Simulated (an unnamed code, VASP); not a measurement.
Two plane-wave programs on YN

File INCAR:

```
ALGO     = Fast           # electronic algorithm
EDIFF    = 1E-6           # SCF threshold, eV
ENCUT    = 520            # plane-wave cutoff, eV
GGA      = PS             # functional
ISIF     = 2              # what is computed and relaxed
ISMEAR   = 0              # smearing method
LASPH    = True           # aspherical terms in the spheres
LCHARG   = True           # write CHGCAR
LELF     = True           # ELF
LREAL    = False          # projectors in reciprocal space
LVHAR    = True         
LWAVE    = False          # write WAVECAR
NBANDS   = 24             # bands
NELM     = 100            # most SCF steps
PREC     = Accurate       # precision mode
SIGMA    = 0.05           # smearing width, eV
```

The input KPOINTS:

```
k-points
0
Gamma
  12 12 8
```

POSCAR

```
YN
1.0
    3.9498620994      0.0000000000      0.0000000000
   -1.9749310497      3.4206809196      0.0000000000
    0.0000000000      0.0000000000      4.8939448085
Y N
2 2
Direct
    0.3333333300      0.6666666700      0.7500000000
    0.6666666700      0.3333333300      0.2500000000
    0.3333333300      0.6666666700      0.2500000000
    0.6666666700      0.3333333300      0.7500000000
```

Input for the unnamed code:

```yaml
crystal:
  lattice:
    - [3.9498620994, 0.0, 0.0]
    - [-1.9749310497, 3.4206809196, 0.0]
    - [0.0, 0.0, 4.8939448085]
  atoms:
    - { symbol: "Y", position: [0.33333333, 0.66666667, 0.75] }
    - { symbol: "Y", position: [0.66666667, 0.33333333, 0.25] }
    - { symbol: "N", position: [0.33333333, 0.66666667, 0.25] }
    - { symbol: "N", position: [0.66666667, 0.33333333, 0.75] }
basis:
  ecutwfc: 420
kpoints:
  mp_grid: { grid: [12, 12, 8] }
hamiltonian:
  xc: pbesol
scf:
  occupations: { method: gaussian, width: 0.05 }
output:
  forces: true
  stress: true
  eigenvalues: true
```

Alike in both runs: task single point; functional PBEsol; k mesh 12 × 12 × 8; occupations gaussian, width 0.05 eV; no spin polarisation.

|  | VASP | unnamed code |
| --- | --- | --- |
| version | VASP 6.6.1 | unnamed code |
| potentials or method | VASP PAW PBE potentials, release 64 (Y_sv, N) | scalar-relativistic, plane waves, PAW |
| plane-wave cutoff (eV) | 520 | 420 |
| valence electrons in the cell | 32 | 32 |

|  | VASP | unnamed code | unnamed code less VASP |
| --- | --- | --- | --- |
| gap on the k mesh at the Fermi level (eV) | 0.62 | 0.62 | +0.005 |
| least direct gap on the mesh (eV) | 0.78 | 0.79 | +0.006 |
| pressure (GPa) | 1.8 | 1.9 | +0.13 |
| largest component of the traceless stress (GPa) | 2.22 | 2.22 | -0.006 |

Caveats: the PAW data sets were made with another functional, which shifts forces and pressure a little (VASP). A k mesh can miss the band edges.
